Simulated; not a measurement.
LuSb: the effect of target pressure

The system is LuSb.

```xyz
2
Lattice="0.0000 3.0393 3.0393 3.0393 0.0000 3.0393 3.0393 3.0393 0.0000" Properties=species:S:1:pos:R:3 pbc="T T T"
Lu    0.0000    0.0000    0.0000
Sb    3.0393    3.0393    3.0393
```

The cell is a database's computed one.

Alike in all runs:

| Item | Value |
| --- | --- |
| Program | unnamed code |
| Task | relaxation of cell and atoms |
| Functional | PBE |
| Potentials or basis | built-in PAW |
| Cutoff | 420 eV (not typed: the program's choice for these potentials) |
| k mesh | 8 × 8 × 8 |
| Occupations | fermi-dirac, width 0.05 eV |
| Spin | no spin polarisation |

Each run relaxes the cell or the atoms first.

| target pressure | relaxed volume (Å³/atom) |
| --- | --- |
| 0 GPa | ? |
| 2 GPa | 27.47 |
| 5 GPa | 26.37 |
| 10 GPa | 24.94 |
| 20 GPa | 22.86 |
| 30 GPa | 21.38 |

Problem. What does the run with target pressure 0 GPa give?

Solution. Relaxed volume 28.29 Å³/atom.

Worked out: In Murnaghan's law V^(-B') rises as a straight line in P. The other rows fit best with B' = 3.5, V0 = 28.30 Å³/atom and B0 = 63 GPa, which gives 28.30 Å³/atom at 0 GPa, against the run's 28.29.

Caveats: the plane-wave basis is chosen anew once the cell has moved, so the energies of steps on either side of that aren't comparable; the volume moved by over 15 % (some runs).

Cost: 6 timed runs behind this (PBE cell relaxation; inputs of 2 atoms) needed 5.5 to 11 s of wall time each (median 8.2 s), on 2 threads of Intel Xeon Platinum 8259CL (Skylake/Cascade Lake). Launch command: `dft run input.yaml --threads 2 --pin off --max-ram 5632MiB --backend cpu --events-out ev --progress --plain --runs-dir out`. The hosts were shared, and the program was a development build.
